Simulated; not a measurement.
## Ti₂O: pressure against volume

Ti₂O, P-3m1, a = 2.979 Å, c = 4.805 Å. The structure is a COD entry; whether it is the stable form wasn't checked. The program: PBE, PAW, 420 eV, Γ-centred 18×18×10 mesh on 3 atoms, Gaussian smearing 0.10 eV; no spin polarisation. Shape and atoms are relaxed at each volume; pressure is positive in compression.

| V (Å³/atom) | P (GPa) |
| --- | --- |
| 10.833 | ? |
| 11.202 | 20.86 |
| 11.572 | 12.76 |
| 11.941 | 5.87 |
| 12.310 | -0.02 |
| 12.679 | -5.04 |
| 13.049 | -9.33 |
| 13.541 | -14.07 |

Take V0 = 12.310 Å³/atom, count pressures from its P0 = -0.02 GPa, fit the third-order Birch–Murnaghan form to the other rows, and predict the missing pressure.

With the Eulerian strain f = ½[(V0/V)^(2/3) − 1] and y = (P − P0)/[3f(1 + 2f)^(5/2)], the form is the line y = B0 + 1.5 B0 (B0′ − 4) f. Rows (f, y): 0.03245, 183.3; 0.02104, 182.6; 0.01025, 182.1; -0.00975, 180.3; -0.01906, 179.4; -0.03078, 178.3. Means f = 0.0006917, y = 181.00; Σ(Δf)² = 0.003004, ΣΔfΔy = 0.2400; the slope is their ratio. y = 180.9 + 79.90 f GPa, so B0 = 180.9 GPa and B0′ = 4 + 2 × (79.90)/(3 × 180.9) = 4.29. At V = 10.833, f = 0.04447, y = 184.45 and P = 30.43 GPa. The run gave 30.34 GPa, so the fit is 0.09 GPa too high, a small miss on the scale of the series.

Spin polarisation was left out, and a magnetic state may lie lower.

Wall times with 3 atoms in the input, where recorded: PBE fixed-volume relaxation (7 runs), 36 to 50 s each on one thread of AMD EPYC 7R43 (Zen 3); PBE cell relaxation, 66 s on one thread of Intel Xeon Platinum 8259CL (Skylake/Cascade Lake). Each time covers all that its run computed. The hosts were shared, so the times are rough. The program was a development build.
